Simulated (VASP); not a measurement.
Runs of VASP 6.6.1 on ScGa3. Symmetry: Pm-3m, No. 221, cubic system. The conventional cell has a = 4.095 Å, b = 4.095 Å, c = 4.095 Å, α = 90.00°, β = 90.00°, γ = 90.00°. Around Ga (site symmetry 4/mmm) lie 8 Ga at 2.90 Å and 4 Sc at 2.90 Å. Around Sc (site symmetry m-3m) lie 12 Ga at 2.90 Å. 

```tsv
task	level	potentials or basis	cell	cutoff (eV)	smearing	gap on the mesh (eV)	pressure (GPa)
electrostatic potential	BEEF-vdW	VASP PAW PBE potentials, release 64 (Ga_d, Sc_sv)	as given	520	gaussian 0.05 eV	none	1.9
relaxation of cell and atoms	PBEsol+D3(BJ)	VASP PAW PBE potentials, release 54 (Ga_d, Sc_sv)	relaxed	600	methfessel-paxton 0.1 eV	none	0.0
atomic charges	revPBE+D3(BJ)	VASP PAW PBE potentials, release 64 (Ga, Sc_sv)	as given	500	methfessel-paxton 0.2 eV	none	(a)
single point	RPBE	VASP PAW PBE potentials, release 64 (Ga_d_GW, Sc_sv_GW)	as given	550	gaussian 0.02 eV	none	2.4
```

Alike in all rows: no spin polarisation; k mesh 7 × 7 × 7.

Estimate the missing entries.

(a) -3.8.

Caveats: the PAW data sets were made with another functional, which shifts forces and pressure a little; pairwise dispersion overbinds metals, which lowers pressure and volume (some runs).

A k mesh can miss the band edges, and the runs leave out spin-orbit coupling on Ga.

A gap of «none» marks a metal or a gap under the smearing width.

The runs don't all hold the same shells in valence.

Runs at the PBE level aren't shown here.

Timing: 4 timed runs behind this (inputs of 4 atoms) took 31 s to 3.3 min of wall time each, on one MPI rank of Intel Xeon Platinum 8488C (Sapphire Rapids). For example: RPBE single point, 86 s; PBEsol+D3(BJ) cell relaxation, 3.3 min. The times give a sense of scale, and aren't a controlled comparison. The hosts were shared, so the times are rough.
